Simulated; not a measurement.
Here is a calculation.

The input input.yaml:

```yaml
crystal:
  lattice:
    - [0.0, 2.77, 2.77]
    - [2.77, 0.0, 2.77]
    - [2.77, 2.77, 0.0]
  atoms:
    - { symbol: Te, position: [0.75, 0.75, 0.75] }
    - { symbol: Be, position: [0.0, 0.0, 0.0] }
kpoints:
  mp_grid: { grid: [8, 8, 8] }
scf:
  occupations: { method: fermi_dirac, width: 0.05 }
hamiltonian:
  xc: lda
  pseudopotentials: { kind: all_electron, lapw: { basis_error: 0.001 } }
output:
  forces: true
  stress: true
relax:
  f_tol: 0.02
  max_steps: 60
  cell: { p_target: 30.0 }
```

Potentials or basis: all-electron LAPW, scalar-relativistic.

Launch:

```console
$ dft run input.yaml --threads 1 --pin off --max-ram 3072MiB --backend cpu --events-out ev --progress --plain --runs-dir out
```

(1) Predict the relaxed cell.

(2) Predict the relaxed volume.

Answers

(1) a = 3.585 Å, b = 3.585 Å, c = 3.585 Å, α = 60.00°, β = 60.00°, γ = 60.00°.

(2) 16.29 Å³/atom.

Caveat: the volume moved by over 15 %.

Timing: the LDA cell relaxation behind this (2 atoms in its input) took 32 s of wall time on one thread of Arm Neoverse V1, with a peak memory of 0.25 GiB. The host was shared, and the program was a development build.
